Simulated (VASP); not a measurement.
# HfSiO4 (I4_1/amd) in VASP: notebook

One crystal, HfSiO4, is run at these levels: PBEsol, r2SCAN; tasks: single point.

Program: VASP 6.6.1. These are calculated values, not measurements. Logs are shortened: lines on timing, memory, paths and dates and some standing lists are left out, and cuts for length are marked.

## (1) Starting point

The structure is tetragonal, space group I4_1/amd (No. 141). Conventional cell: a = 6.559 Å, b = 6.559 Å, c = 5.959 Å, α = 90.00°, β = 90.00°, γ = 90.00°. Hf (site symmetry -4m2) has 8 O at 2.10 to 2.25 Å as nearest neighbours. Si (site symmetry -4m2) has 4 O at 1.63 Å as nearest neighbours. Around O (site symmetry m) lie 1 Si at 1.63 Å.

The cell is a database's computed one.

## (2) Single point, PBEsol

INCAR reads:

```
SYSTEM = HfSiO4
ALGO = Normal
EDIFF = 1E-6
ENCUT = 700
GGA = PS
ISIF = 2
ISMEAR = 0
LASPH = .True.
LCHARG = .False.
LREAL = .False.
LWAVE = .False.
NELM = 80
PREC = Accurate
SIGMA = 0.02
```

KPOINTS reads:

```
k-points
0
Gamma
  6 6 6
  0 0 0
```

POSCAR reads:

```
HfSiO4
1.0
   -3.2794400000      3.2794400000      2.9794000000
    3.2794400000     -3.2794400000      2.9794000000
    3.2794400000      3.2794400000     -2.9794000000
Hf Si O
2 2 8
Direct
    0.0000000000      0.0000000000      0.0000000000
    0.7500000000      0.2500000000      0.5000000000
    0.2500000000      0.7500000000      0.5000000000
    0.5000000000      0.5000000000      0.0000000000
    0.1321300000      0.3174500000      0.8146800000
    0.0674500000      0.7527700000      0.6853200000
    0.0674500000      0.3821300000      0.3146800000
    0.5027700000      0.3174500000      0.1853200000
    0.6825500000      0.4972300000      0.8146800000
    0.6178700000      0.9325500000      0.6853200000
    0.2472300000      0.9325500000      0.3146800000
    0.6825500000      0.8678700000      0.1853200000
```

Potentials or basis: VASP PAW PBE potentials, release 64 (Hf_pv, Si, O).

Command:

```bash
$ cat potpaw_PBE.64/Hf_pv/POTCAR potpaw_PBE.64/Si/POTCAR potpaw_PBE.64/O/POTCAR > POTCAR
$ mpirun -np 1 vasp_std > vasp.out
```

OUTCAR:

```text
SYSTEM = HfSiO4
   EDIFF = 1E-6
   ENCUT = 700
   GGA = PS
   ISIF = 2
   ISMEAR = 0
   LASPH = .True.
   LREAL = .False.
   NELM = 80
   PREC = Accurate

 ion  position               nearest neighbor table
   1  0.000  0.000  0.000-   7 2.10  10 2.10   6 2.10  11 2.10   5 2.25  12 2.25   8 2.25   9 2.25
                             4 2.98   4 2.98   2 3.60   2 3.60   2 3.60   2 3.60
   2  0.750  0.250  0.500-   5 2.10  12 2.10   9 2.10   8 2.10  10 2.25   7 2.25   6 2.25  11 2.25
                             3 2.98   3 2.98   1 3.60   1 3.60   1 3.60   1 3.60
   3  0.250  0.750  0.500-   6 1.63  11 1.63  10 1.63   7 1.63   2 2.98   2 2.98
   4  0.500  0.500  0.000-   8 1.63   9 1.63   5 1.63  12 1.63   1 2.98   1 2.98
   5  0.132  0.317  0.815-   4 1.63   2 2.10   1 2.25
   6  0.067  0.753  0.685-   3 1.63   1 2.10   2 2.25
   7  0.067  0.382  0.315-   3 1.63   1 2.10   2 2.25
   8  0.503  0.317  0.185-   4 1.63   2 2.10   1 2.25
   9  0.683  0.497  0.815-   4 1.63   2 2.10   1 2.25
  10  0.618  0.933  0.685-   3 1.63   1 2.10   2 2.25
  11  0.247  0.933  0.315-   3 1.63   1 2.10   2 2.25
  12  0.683  0.868  0.185-   4 1.63   2 2.10   1 2.25

  LATTYP: Found a body centered tetragonal cell.
 ALAT       =     6.5588800000
 C/A-ratio  =     0.9085087698

  Lattice vectors:

 A1 = (  -3.2794400000,   3.2794400000,   2.9794000000)
 A2 = (   3.2794400000,  -3.2794400000,   2.9794000000)
 A3 = (   3.2794400000,   3.2794400000,  -2.9794000000)

Analysis of symmetry for initial positions (statically):
=====================================================================
 Subroutine PRICEL returns:
 Original cell was already a primitive cell.

 Routine SETGRP: Setting up the symmetry group for a
 body centered tetragonal supercell.

 Subroutine GETGRP returns: Found 16 space group operations
 (whereof  8 operations were pure point group operations)
 out of a pool of 16 trial point group operations.

The static configuration has the point symmetry D_2d.
 The point group associated with its full space group is D_4h.

Analysis of symmetry for dynamics (positions and initial velocities):
=====================================================================
 Subroutine PRICEL returns:
 Original cell was already a primitive cell.

 Routine SETGRP: Setting up the symmetry group for a
 body centered tetragonal supercell.

 Subroutine GETGRP returns: Found 16 space group operations
 (whereof  8 operations were pure point group operations)
 out of a pool of 16 trial point group operations.

The dynamic configuration has the point symmetry D_2d.
 The point group associated with its full space group is D_4h.

 Subroutine INISYM returns: Found 16 space group operations
 (whereof  8 operations are pure point group operations),
 and found     1 'primitive' translations

----------------------------------------------------------------------------------------

                                     Primitive cell

  volume of cell :     128.1705

  direct lattice vectors                    reciprocal lattice vectors
    -3.279440000  3.279440000  2.979400000     0.000000000  0.152465055  0.167819024
     3.279440000 -3.279440000  2.979400000     0.152465055  0.000000000  0.167819024
     3.279440000  3.279440000 -2.979400000     0.152465055  0.152465055  0.000000000

  length of vectors
     5.512374968  5.512374968  5.512374968     0.226735127  0.226735127  0.215618149

  position of ions in fractional coordinates (direct lattice)
     0.000000000  0.000000000  0.000000000
     0.750000000  0.250000000  0.500000000
     0.250000000  0.750000000  0.500000000
     0.500000000  0.500000000  0.000000000
     0.132130000  0.317450000  0.814680000
     0.067450000  0.752770000  0.685320000
     0.067450000  0.382130000  0.314680000
     0.502770000  0.317450000  0.185320000
     0.682550000  0.497230000  0.814680000
     0.617870000  0.932550000  0.685320000
     0.247230000  0.932550000  0.314680000
     0.682550000  0.867870000  0.185320000

  ion indices of the primitive-cell ions
   primitive index   ion index
                 1           1
                 2           2
                 3           3
                 4           4
                 5           5
                 6           6
                 7           7
                 8           8
                 9           9
                10          10
                11          11
                12          12

----------------------------------------------------------------------------------------

 KPOINTS: k-points

Automatic generation of k-mesh.
 Grid dimensions read from file:
 generate k-points for:    6    6    6

 Generating k-lattice:

  Cartesian coordinates                     Fractional coordinates (reciprocal lattice)
     0.000000000  0.025410843  0.027969837     0.166666667  0.000000000  0.000000000
     0.025410843  0.000000000  0.027969837     0.000000000  0.166666667  0.000000000
     0.025410843  0.025410843  0.000000000     0.000000000  0.000000000  0.166666667

  Length of vectors
     0.037789188  0.037789188  0.035936358

  Shift w.r.t. Gamma in fractional coordinates (k-lattice)
     0.000000000  0.000000000  0.000000000

 Subroutine IBZKPT returns following result:
 ===========================================

 Found     30 irreducible k-points:

 Following reciprocal coordinates:
            Coordinates               Weight
  0.000000  0.000000  0.000000      1.000000
  0.166667 -0.000000  0.000000      8.000000
  0.333333 -0.000000  0.000000      8.000000
  0.500000  0.000000  0.000000      4.000000
  0.166667  0.166667  0.000000      8.000000
  0.333333  0.166667  0.000000     16.000000
[... 16 lines left out ...]
 -0.333333 -0.333333  0.166667      8.000000
 -0.166667 -0.333333  0.166667      8.000000
 [... further k-points ...]
   k-points           NKPTS =     30   k-points in BZ     NKDIM =     30   number of bands    NBANDS=     45
   number of dos      NEDOS =    301   number of ions     NIONS =     12
   total plane-waves  NPLWV = 110592
   dimension x,y,z NGX =    48 NGY =   48 NGZ =   48
   dimension x,y,z NGXF=    96 NGYF=   96 NGZF=   96
   ions per type =               2   2   8
   NGX,Y,Z   is equivalent  to a cutoff of  14.48, 14.48, 14.48 a.u.
   NGXF,Y,Z  is equivalent  to a cutoff of  28.95, 28.95, 28.95 a.u.
 SYSTEM =  HfSiO4
   PREC   = accura    normal or accurate (medium, high low for compatibility)
   ISTART =      0    job   : 0-new  1-cont  2-samecut
   ICHARG =      2    charge: 1-file 2-atom 10-const
   ISPIN  =      1    spin polarized calculation?
   LNONCOLLINEAR =      F non collinear calculations
   LSORBIT =      F    spin-orbit coupling
   LASPH  =      T    aspherical Exc in radial PAW
   ENCUT  =  700.0 eV  51.45 Ry    7.17 a.u.  11.89 11.89 11.89*2*pi/ulx,y,z
   NELM   =     80;   NELMIN=  2; NELMDL= -5     # of ELM steps
   EDIFF  = 0.1E-05   stopping-criterion for ELM
   LREAL  =      F    real-space projection
[... 7 lines left out ...]
   TEBEG  =    0.0;   TEEND  =   0.0 temperature during run
   PSTRESS=    0.0 pullay stress
   NELECT =      76.0000    total number of electrons
   NUPDOWN=      -1.0000    fix difference up-down
   EMIN   =  10.00;   EMAX   =-10.00  energy-range for DOS
   EFERMI =   0.00;   METHOD = LEGACY
   ISMEAR =     0;   SIGMA  =   0.02  broadening in eV -4-tet -1-fermi 0-gaus
   EFERMI_NEDOS =   21; number of points for ismear=-14 and -15
   IALGO  =     38    algorithm
   IMIX   =      4    mixing-type and parameters
     AMIX     =   0.40;   BMIX     =  1.00
     AMIX_MAG =   1.60;   BMIX_MAG =  1.00
  volume/ion in A,a.u.               =      10.68        72.08
  Fermi-wavevector in a.u.,A,eV,Ry     =   1.375361  2.599055 25.737015  1.891617
  Thomas-Fermi vector in A             =   2.500704
   LORBIT       =      0    0 simple, 1 ext, 2 COOP (PROOUT), +10 PAW based schemes
   GGA     = PS    functional components
   LHFCALC =     F    Hartree Fock is set to
   AEXX    =    0.0000 exact exchange contribution
   IVDW    =     0    specifies the selected vdW correction
   LEPSILON=     F    determine dielectric tensor
   LRPA    =     F    only Hartree local field effects (RPA)
 non-spin polarized calculation
 Gauss-broadening in eV      SIGMA  =   0.02
  energy-cutoff  :      700.00
  volume of cell :      128.17
 maximum number of plane-waves:      5408
   NGX = 23   NGY = 23   NGZ = 23

 number of electron      76.0000012 magnetization

 Free energy of the ion-electron system (eV)
  ---------------------------------------------------
  ext. energy  EPLUGINS =         0.00000000
  ---------------------------------------------------
  free energy    TOTEN  =      -113.50841942 eV

  energy without entropy =     -113.50841942  energy(sigma->0) =     -113.50841942

 E-fermi :   3.3609     XC(G=0): -11.3882

 val. band max:        3.2166313843   @ k =   0.0000   0.0000   0.0000
 cond. band min:       8.6199022483   @ k =   0.5000   0.5000   0.0000
 fundamental gap:      5.4032708640
 Fermi energy:         3.3609423309

 k-point     1 :       0.0000    0.0000    0.0000
  band No.  band energies     occupation
      1     -25.9439      2.00000
      2     -25.9439      2.00000
      3     -25.8600      2.00000
      4     -25.8485      2.00000
      5     -25.7505      2.00000
      6     -25.7505      2.00000
[... 37 lines left out ...]
     44      10.3982      0.00000
     45      10.5632      0.00000

 k-point     2 :       0.1667   -0.0000    0.0000
  band No.  band energies     occupation
      1     -25.9456      2.00000
      2     -25.9421      2.00000
      3     -25.8596      2.00000
      4     -25.8496      2.00000
      5     -25.7545      2.00000
      6     -25.7490      2.00000
[... 37 lines left out ...]
     44      10.4871      0.00000
     45      10.5734      0.00000

 k-point     3 :       0.3333   -0.0000    0.0000
  band No.  band energies     occupation
      1     -25.9491      2.00000
      2     -25.9344      2.00000
      3     -25.8857      2.00000
      4     -25.8236      2.00000
      5     -25.7677      2.00000
      6     -25.7460      2.00000
[... 37 lines left out ...]
     44      10.4560      0.00000
     45      10.7939      0.00000

 k-point     4 :       0.5000    0.0000    0.0000
  band No.  band energies     occupation
      1     -25.9508      2.00000
      2     -25.9214      2.00000
      3     -25.9081      2.00000
      4     -25.7969      2.00000
      5     -25.7878      2.00000
      6     -25.7445      2.00000
[... 901 lines left out ...]
     44      10.4339      0.00000
     45      10.9184      0.00000

 k-point    23 :      -0.3333   -0.3333    0.1667
  band No.  band energies     occupation
      1     -25.9564      2.00000
      2     -25.9451      2.00000
      3     -25.8620      2.00000
      4     -25.8505      2.00000
      5     -25.7515      2.00000
      6     -25.7425      2.00000
[... 37 lines left out ...]
     44      10.5684      0.00000
     45      10.8011      0.00000

 k-point    24 :      -0.1667   -0.3333    0.1667
  band No.  band energies     occupation
      1     -25.9509      2.00000
      2     -25.9483      2.00000
      3     -25.8641      2.00000
      4     -25.8506      2.00000
      5     -25.7494      2.00000
      6     -25.7443      2.00000
[... 37 lines left out ...]
     44      10.5265      0.00000
     45      11.1663      0.00000

 [... further k-points ...]
[... 5 lines left out ...]
  --------------------------------------------------------------------------------------
  -------------------------------------------------------------------------------------
  Total       -0.0106398     -0.0106398     -0.0049822      0.0000000      0.0000000      0.0000000
  in kB       -0.1330018     -0.1330018     -0.0622788      0.0000000      0.0000000      0.0000000
  external PRESSURE =      -0.1094275 kB  Pullay stress =       0.0000000 kB

 VOLUME and BASIS-vectors are now :
 -----------------------------------------------------------------------------
  energy-cutoff  :      700.00
  volume of cell :      128.17
      direct lattice vectors                 reciprocal lattice vectors
    -3.279440000  3.279440000  2.979400000     0.000000000  0.152465055  0.167819024
     3.279440000 -3.279440000  2.979400000     0.152465055  0.000000000  0.167819024
     3.279440000  3.279440000 -2.979400000     0.152465055  0.152465055  0.000000000

 POSITION                                       TOTAL-FORCE (eV/Angst)
 -----------------------------------------------------------------------------------
      0.00000      0.00000      0.00000        -0.000000     -0.000000     -0.000000
      0.00000      3.27944      1.48970        -0.000000     -0.000000     -0.000000
      3.27944      0.00000      1.48970        -0.000000     -0.000000     -0.000000
      0.00000      0.00000      2.97940        -0.000000     -0.000000     -0.000000
      3.27944      2.06395     -1.08778        -0.000000      0.001288      0.000862
      4.49493      0.00000      0.40192        -0.001288     -0.000000      0.000862
      2.06395      0.00000      0.40192         0.001288     -0.000000      0.000862
      0.00000      1.21549      1.89162        -0.000000     -0.001288      0.000862
      2.06395      3.27944      1.08778         0.001288     -0.000000     -0.000862
      3.27944      1.21549      2.57748        -0.000000     -0.001288     -0.000862
      3.27944     -1.21549      2.57748        -0.000000      0.001288     -0.000862
      1.21549     -0.00000      4.06718        -0.001288      0.000000     -0.000862
 -----------------------------------------------------------------------------------
    total drift:                                0.000000      0.000000     -0.000000

  FREE ENERGIE OF THE ION-ELECTRON SYSTEM (eV)
  ---------------------------------------------------
  free  energy   TOTEN  =      -113.5084194171 eV

  energy  without entropy=     -113.5084194171  energy(sigma->0) =     -113.50841942
```

Wall time 2.1 min (1 thread of Intel Xeon 6975P-C (Granite Rapids), shared host); peak memory 0.44 GiB.

What came out:

| Quantity | Value |
| --- | --- |
| Free energy | -113.5084 eV |
| Pressure | 0.0 GPa |
| Band gap on the k mesh | 5.40 eV, indirect (least direct gap 5.77 eV) |

Levels at points of the mesh, in eV from the valence-band top:
```
           k point  band 34  band 35  band 36  band 37  band 38  band 39  band 40  band 41  band 42  band 43
(0.00, 0.00, 0.00)    -0.64    -0.56    -0.56    -0.56     0.00     5.82     6.03     6.16     6.25     6.25
(0.50, 0.00, 0.00)    -1.13    -0.96    -0.83    -0.27    -0.19     5.70     5.85     6.63     6.82     6.92
(0.50, 0.50, 0.00)    -1.01    -0.93    -0.93    -0.62    -0.62     5.40     5.40     6.55     6.55     6.59
(0.50, 0.50, 0.50)    -1.34    -1.12    -1.12    -0.86    -0.86     6.34     6.34     6.59     6.59     6.80
```

Caveat: the PAW data sets were made with another functional, which shifts forces and pressure a little; spin-orbit coupling is left out, which moves the levels of the heavy elements.

[end of part 1 of 3]
